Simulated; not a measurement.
# NiO2: a sublattice moved along a line

All numbers below come from an electronic-structure code, DFT r2SCAN, scalar-relativistic, plane waves, PAW. Settings: plane waves to 500 eV, k-mesh 12×12×4 (Γ-centred), Gaussian smearing 0.05 eV. No spin polarisation. A magnetic state may lie lower. Energies are free energies at this smearing, counted from the undisturbed cell; pressure is positive in compression.

The starting cell (relaxed at this level; it needn't be the usual structure):

```yaml
crystal:
  lattice:
    - [2.77345, 0.00000, 0.00000]
    - [-1.38673, 2.40188, 0.00000]
    - [0.00000, 0.00000, 10.27003]
  atoms:
    - { symbol: Ni, position: [0.00000, 0.00000, 0.00000] }
    - { symbol: Ni, position: [0.00000, 0.00000, 0.50000] }
    - { symbol: O, position: [0.66667, 0.33333, 0.09159] }
    - { symbol: O, position: [0.66667, 0.33333, 0.40841] }
    - { symbol: O, position: [0.33333, 0.66667, 0.90841] }
    - { symbol: O, position: [0.33333, 0.66667, 0.59159] }
```

The cell holds layers and no dispersion correction was added, so their binding is poorly described.

Every Ni atom is moved by x along the Cartesian unit vector (0.000, -0.862, 0.507); the cell and all other atoms stay fixed.

```
  x (Å)  ΔE (meV/cell) force along x on the moved atoms (eV/Å) pressure (GPa) gap on the mesh (eV)
-0.3000         2733.1                                        ?            15.5                     ?
-0.1500          656.3                                     8.86             3.7                  1.49
 0.0000            0.0                                     0.00             0.0                  1.63
 0.2250         1501.1                                   -13.75             8.5                  1.27
```

Task: Give the withheld values.

Result: force along x on the moved atoms (eV/Å) at x (Å) = -0.3000: 19.22; gap on the mesh (eV) at x (Å) = -0.3000: 0.85.

Cost: 4 runs of about 9.3 core-minutes in all, on Intel Xeon Processor @ 2.50GHz (Skylake/Cascade Lake) (shared hosts).